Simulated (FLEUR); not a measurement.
# PtS (P4_2/mmc) in FLEUR: band structure with LDA

Aim: the band structure of PtS with LDA.

Program: FLEUR MaX-R8.1 (later development tree). These are calculated values, not measurements. Logs are shortened: lines on timing, memory, paths and dates and some standing lists are left out, and cuts for length are marked.

### Step 1. The crystal as given

Symmetry: P4_2/mmc, No. 131, tetragonal system. Conventional cell: a = 3.494 Å, b = 3.494 Å, c = 6.116 Å, α = 90.00°, β = 90.00°, γ = 90.00°. Around Pt (site symmetry mmm) lie 4 S at 2.32 Å. Around S (site symmetry -4m2) lie 4 Pt at 2.32 Å.

The cell comes from a database or a generator and needn't be the stable form of this composition.

### Step 2. Band structure, LDA

inp.xml

```xml
<?xml version="1.0" encoding="UTF-8" standalone="no"?>
<fleurInput fleurInputVersion="0.39">
   <comment>
      PtS                                                                                                 
   </comment>
   <calculationSetup>
      <cutoffs Kmax="5.94" Gmax="18.4" GmaxXC="18.4" numbands="0"/>
      <scfLoop itmax="60" minDistance="0.00001" maxIterBroyd="15" imix="Anderson" alpha="0.05" precondParam="0.0" spinf="2.0" sdNocoIR="T"/>
      <coreElectrons ctail="T" frcor="F" kcrel="0" coretail_lmax="0"/>
      <xcFunctional name="vwn" relativisticCorrections="F"/>
      <magnetism jspins="1"/>
      <soc l_soc="F" theta="0.0" phi="0.0" spav="F"/>
      <expertModes spex="0" secvar="F"/>
      <geometryOptimization l_f="F" forcealpha="1.0" forcemix="BFGS" epsdisp="0.00001" epsforce="0.00001"/>
      <ldaU l_linMix="F" mixParam="0.05" spinf="1.0"/>
   </calculationSetup>
   <cell>
      <bzIntegration valenceElectrons="48.0" mode="hist" fermiSmearingEnergy="0.00183747">
         <kPointListSelection listName="default-1"/>
         <!-- k-points included here -->
         <xi:include xmlns:xi="http://www.w3.org/2001/XInclude" href="kpts.xml"> </xi:include>
      </bzIntegration>
      <!-- symmetry operations included here -->
      <xi:include xmlns:xi="http://www.w3.org/2001/XInclude" href="sym.xml"> </xi:include>
      <bulkLattice scale="1.0">
[... 35 lines left out ...]
         <lo type="SCLO" l="0" n="3" eDeriv="2"/>
         <lo type="SCLO" l="1" n="3" eDeriv="2"/>
         <lo type="SCLO" l="2" n="3" eDeriv="2"/>
         <lo type="SCLO" l="3" n="4" eDeriv="2"/>
      </species>
   </atomSpecies>
   <atomGroups>
      <atomGroup species="Platinum (Pt)">
         <relPos label="                   1">.0000000000 1.000/2.000 .0000000000</relPos>
         <relPos label="                   2">1.000/2.000 .0000000000 1.000/2.000</relPos>
         <force calculate="T" relaxXYZ="TTT"/>
      </atomGroup>
      <atomGroup species="Sulfur (S)">
         <relPos label="                   3">.0000000000 .0000000000 1.000/4.000</relPos>
         <relPos label="                   4">.0000000000 .0000000000 -1.000/4.000</relPos>
         <force calculate="T" relaxXYZ="TTT"/>
      </atomGroup>
   </atomGroups>
   <output dos="F" band="F" slice="F">
      <checks vchk="F" cdinf="F"/>
      <bandDOS minEnergy="-.5*Htr" maxEnergy="0.5*Htr" sigma="0.015" storeEVData="T"/>
      <vacuumDOS vacdos="F" integ="F" star="F" nstars="0" locx1="0.0" locy1="0.0" locx2="0.0" locy2="0.0" nstm="0" tworkf="0.0"/>
      <unfoldingBand unfoldBand="F" supercellX="1" supercellY="1" supercellZ="1"/>
      <plotting iplot="0" polar="F">
         <plot TwoD="T" vec1="  1.0  0.0  0.0" vec2="  0.0  1.0  0.0" vec3="  0.0  0.0  1.0" zero="  0.0  0.0  0.0" file="plot"/>
      </plotting>
      <chargeDensitySlicing numkpt="0" minEigenval="0.0" maxEigenval="0.0" nnne="0" pallst="F"/>
      <specialOutput eonly="F"/>
      <moessbauerParams electricFieldGradient="T" isomerShift="T" coreHyperfine="T" valenceHyperfine="T"/>
      <magneticCircularDichroism mcd="F" energyLo="-10.0" energyUp="0.0"/>
   </output>
  <!-- We include the file relax.xml here to enable relaxations (see documentation) -->
  <xi:include xmlns:xi="http://www.w3.org/2001/XInclude" href="relax.xml"> <xi:fallback/> </xi:include>
</fleurInput>
```

crystal.txt

```
PtS
&input cartesian=F /
3.4944617300  0.0000000000  0.0000000000
0.0000000000  3.4944617300  0.0000000000
0.0000000000  0.0000000000  6.1162938900
1.8897261246
1.0 1.0 1.0

4
78 0.0000000000  0.5000000000  0.0000000000
78 0.5000000000  0.0000000000  0.5000000000
16 0.0000000000  0.0000000000  0.2500000000
16 0.0000000000  0.0000000000  0.7500000000

&kpt div1=8 div2=8 div3=5 gamma=T /
```

inp.xml (bands)

```
<?xml version="1.0" encoding="UTF-8" standalone="no"?>
<fleurInput fleurInputVersion="0.39">
   <comment>
      PtS                                                                                                 
   </comment>
   <calculationSetup>
      <cutoffs Kmax="5.94" Gmax="18.4" GmaxXC="18.4" numbands="0"/>
      <scfLoop itmax="60" minDistance="0.00001" maxIterBroyd="15" imix="Anderson" alpha="0.05" precondParam="0.0" spinf="2.0" sdNocoIR="T"/>
      <coreElectrons ctail="T" frcor="F" kcrel="0" coretail_lmax="0"/>
      <xcFunctional name="vwn" relativisticCorrections="F"/>
      <magnetism jspins="1"/>
      <soc l_soc="F" theta="0.0" phi="0.0" spav="F"/>
      <expertModes spex="0" secvar="F"/>
      <geometryOptimization l_f="F" forcealpha="1.0" forcemix="BFGS" epsdisp="0.00001" epsforce="0.00001"/>
      <ldaU l_linMix="F" mixParam="0.05" spinf="1.0"/>
   </calculationSetup>
   <cell>
      <bzIntegration valenceElectrons="48.0" mode="hist" fermiSmearingEnergy="0.00183747">
         <kPointListSelection listName="path-1"/>
         <!-- k-points included here -->
         <xi:include xmlns:xi="http://www.w3.org/2001/XInclude" href="kpts.xml"> </xi:include>
      </bzIntegration>
      <!-- symmetry operations included here -->
      <xi:include xmlns:xi="http://www.w3.org/2001/XInclude" href="sym.xml"> </xi:include>
      <bulkLattice scale="1.0">
         <bravaisMatrix>
[... 36 lines left out ...]
         <lo type="SCLO" l="2" n="3" eDeriv="2"/>
         <lo type="SCLO" l="3" n="4" eDeriv="2"/>
      </species>
   </atomSpecies>
   <atomGroups>
      <atomGroup species="Platinum (Pt)">
         <relPos label="                   1">.0000000000 1.000/2.000 .0000000000</relPos>
         <relPos label="                   2">1.000/2.000 .0000000000 1.000/2.000</relPos>
         <force calculate="T" relaxXYZ="TTT"/>
      </atomGroup>
      <atomGroup species="Sulfur (S)">
         <relPos label="                   3">.0000000000 .0000000000 1.000/4.000</relPos>
         <relPos label="                   4">.0000000000 .0000000000 -1.000/4.000</relPos>
         <force calculate="T" relaxXYZ="TTT"/>
      </atomGroup>
   </atomGroups>
   <output dos="F" band="T" slice="F">
      <checks vchk="F" cdinf="F"/>
      <bandDOS minEnergy="-.5*Htr" maxEnergy="0.5*Htr" sigma="0.015" storeEVData="T"/>
      <vacuumDOS vacdos="F" integ="F" star="F" nstars="0" locx1="0.0" locy1="0.0" locx2="0.0" locy2="0.0" nstm="0" tworkf="0.0"/>
      <unfoldingBand unfoldBand="F" supercellX="1" supercellY="1" supercellZ="1"/>
      <plotting iplot="0" polar="F">
         <plot TwoD="T" vec1="  1.0  0.0  0.0" vec2="  0.0  1.0  0.0" vec3="  0.0  0.0  1.0" zero="  0.0  0.0  0.0" file="plot"/>
      </plotting>
      <chargeDensitySlicing numkpt="0" minEigenval="0.0" maxEigenval="0.0" nnne="0" pallst="F"/>
      <specialOutput eonly="F"/>
      <moessbauerParams electricFieldGradient="T" isomerShift="T" coreHyperfine="T" valenceHyperfine="T"/>
      <magneticCircularDichroism mcd="F" energyLo="-10.0" energyUp="0.0"/>
   </output>
  <!-- We include the file relax.xml here to enable relaxations (see documentation) -->
  <xi:include xmlns:xi="http://www.w3.org/2001/XInclude" href="relax.xml"> <xi:fallback/> </xi:include>
</fleurInput>
```

Potentials or basis: all-electron, FLAPW.

Run with:

```sh
inpgen -f crystal.txt -profile fastHighL
# inp.xml edited to the form shown
mpirun -n 4 fleur_MPI -pe_per_kpt 1
mpirun -n 4 fleur_MPI -pe_per_kpt 1   # second run, on inp.xml (bands)
```

The program printed:

```text
Welcome to FLEUR        (www.flapw.de)
      MaX-Release 8.1          (www.max-centre.eu)

 ========== k-point set info ==========
 Selected k-point list: default-1
 k-point list type: mesh
 8 x 8 x 5
 Number of k points: 45

 ------------Calculation Setup---------------------------
 Number of MPI-tasks      :            4
 Number of PE/node        :            4
 Number of OMP-threads    :            1
 Using exactly            1  PE per kpt
 Using exactly            1  PE per kpt
 Using exactly            1  PE per kpt
 Using exactly            1  PE per kpt
 k-points in parallel     :            4
 pe's per k-point         :            1
 No of k-point loops      :           11
 Info/Warning             : your k-point parallelism is not fully load-balanced
 Eigenvalue solver        :       lapack
 Number of basis functions:         1940
 Approximate size of matrices (H+S) per k-point:         0.056 GB
 --------------------------------------------------------
 Iteration:     1   Distance:      15.75952526 me/bohr^3
 Iteration:     2   Distance:      13.93847379 me/bohr^3
 Iteration:     3   Distance:       7.50398367 me/bohr^3
 Iteration:     4   Distance:       2.32683088 me/bohr^3
 Iteration:     5   Distance:       1.34158269 me/bohr^3
 Iteration:     6   Distance:       0.21362188 me/bohr^3
 Iteration:     7   Distance:       0.15793572 me/bohr^3
 Iteration:     8   Distance:       0.04403129 me/bohr^3
 Iteration:     9   Distance:       0.00703091 me/bohr^3
 Iteration:    10   Distance:       0.00593463 me/bohr^3
 Iteration:    11   Distance:       0.00110587 me/bohr^3
 Iteration:    12   Distance:       0.00078616 me/bohr^3
 Iteration:    13   Distance:       0.00020212 me/bohr^3
 Iteration:    14   Distance:       0.00002575 me/bohr^3
 Iteration:    15   Distance:       0.00000944 me/bohr^3

 ********************************************************************
 Run finished successfully
 Stop message:
   all done
 ********************************************************************
```

Wall time 9 min (4 MPI ranks of Arm Neoverse V1, shared host).

What came out:

```yaml
Free_energy: -1025027.3445 eV
Band_gap_on_the_k_mesh: 0.38 eV, direct
Band_gap_along_the_path: 0.38 eV, direct
Valence_electrons_inside_the_program's_atomic_spheres: Pt 15.73; S 2.64 (radii Pt 2.27, S 1.65 bohr)
```

Levels at the corners of the path, in eV from the valence-band top:
| point | band 21 | band 22 | band 23 | band 24 | band 25 | band 26 | band 27 | band 28 |
| --- | --- | --- | --- | --- | --- | --- | --- | --- |
| Γ | -2.11 | -1.91 | -1.80 | -1.43 | 3.43 | 3.43 | 3.51 | 5.09 |
| X | -2.08 | -0.92 | -0.43 | -0.31 | 1.27 | 2.63 | 2.76 | 4.87 |
| M | -2.30 | -1.87 | 0.00 | 0.00 | 0.38 | 1.24 | 4.21 | 5.78 |
| Γ | -2.11 | -1.91 | -1.80 | -1.43 | 3.43 | 3.43 | 3.51 | 5.09 |
| Z | -1.96 | -1.96 | -0.30 | -0.30 | 1.49 | 1.49 | 5.57 | 5.57 |
| R | -1.96 | -1.85 | -1.82 | -0.52 | 2.05 | 3.47 | 3.74 | 5.54 |
| A | -1.09 | -1.09 | -0.20 | -0.20 | 1.65 | 1.65 | 3.27 | 3.27 |
| Z | -1.96 | -1.96 | -0.30 | -0.30 | 1.49 | 1.49 | 5.57 | 5.57 |
| X | -2.08 | -0.92 | -0.43 | -0.31 | 1.27 | 2.63 | 2.76 | 4.87 |
| R | -1.96 | -1.85 | -1.82 | -0.52 | 2.05 | 3.47 | 3.74 | 5.54 |
| M | -2.30 | -1.87 | 0.00 | 0.00 | 0.38 | 1.24 | 4.21 | 5.78 |
| A | -1.09 | -1.09 | -0.20 | -0.20 | 1.65 | 1.65 | 3.27 | 3.27 |

Core levels (eV from the Fermi level):
| atom | levels |
| --- | --- |
| 1 Pt | 1s1/2 -78248.8, 2s1/2 -13734.5, 2p1/2 -13166.2, 2p3/2 -11438.8, 3s1/2 -3223.0, 3p1/2 -2967.7, 3p3/2 -2588.1, 4s1/2 -689.4, 3d3/2 -2161.9, 3d5/2 -2080.0, 4p1/2 -581.1, 4p3/2 -490.5, 4d3/2 -312.9, 4d5/2 -296.1, 4f5/2 -69.0, 4f7/2 -65.6 |
| 2 Pt | 1s1/2 -78248.8, 2s1/2 -13734.5, 2p1/2 -13166.2, 2p3/2 -11438.8, 3s1/2 -3223.0, 3p1/2 -2967.7, 3p3/2 -2588.1, 4s1/2 -689.4, 3d3/2 -2161.9, 3d5/2 -2080.0, 4p1/2 -581.1, 4p3/2 -490.5, 4d3/2 -312.9, 4d5/2 -296.1, 4f5/2 -69.0, 4f7/2 -65.6 |
| 3 S | 1s1/2 -2392.0, 2s1/2 -205.8, 2p1/2 -152.3, 2p3/2 -151.1 |
| 4 S | 1s1/2 -2392.0, 2s1/2 -205.8, 2p1/2 -152.3, 2p3/2 -151.1 |

Caveat: core charge leaks out of the spheres, which shifts energies; spin-orbit coupling is left out, which moves the levels of the heavy elements.
